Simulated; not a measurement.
Space group Fm-3m (No. 225). a = 5.670 Å, b = 5.670 Å, c = 5.670 Å, α = 90.00°, β = 90.00°, γ = 90.00°
| atom | site | symmetry | x | y | z |
| --- | --- | --- | --- | --- | --- |
| Y | 4b | m-3m | 0.5000 | 0.0000 | 0.0000 |
| P | 4a | m-3m | 0.0000 | 0.0000 | 0.0000 |

Equation of state of this YP structure (not necessarily the ground state), with shape and atoms relaxed at each volume where symmetry leaves them free. It has no gap at any of these volumes. All numbers below come from an electronic-structure code, DFT PBE, scalar-relativistic, plane waves, PAW.

Settings: cutoff 420 eV, Γ-centred mesh 14×14×14 on the computed 2-atom cell, Gaussian smearing of 0.10 eV; no spin polarisation.

| V (Å³/atom) | E − E(largest V) (meV/atom) | P (GPa) |
| --- | --- | --- |
| 20.052 | 55.62 | 13.97 |
| 20.736 | 5.39 | 9.67 |
| 21.420 | -27.81 | 5.97 |
| 22.103 | -46.30 | 2.76 |
| 22.787 | -52.06 | 0.00 |
| 23.470 | -46.82 | -2.39 |
| 24.154 | -32.11 | -4.45 |
| 25.065 | 0.00 | -6.77 |

**Question.** Fit a third-order Birch–Murnaghan equation to E(V).

**Answer.** V0 = 22.79 Å³/atom, B0 = 86 GPa, B0' = 3.9.

Wall times with 2 atoms in the input, where recorded: PBE single point (7 runs), 3 to 4.6 s each; PBE cell relaxation, 15 s. They ran on one thread of Arm Neoverse V1. This isn't a like-for-like benchmark. The hosts were shared, and the program was a development build.
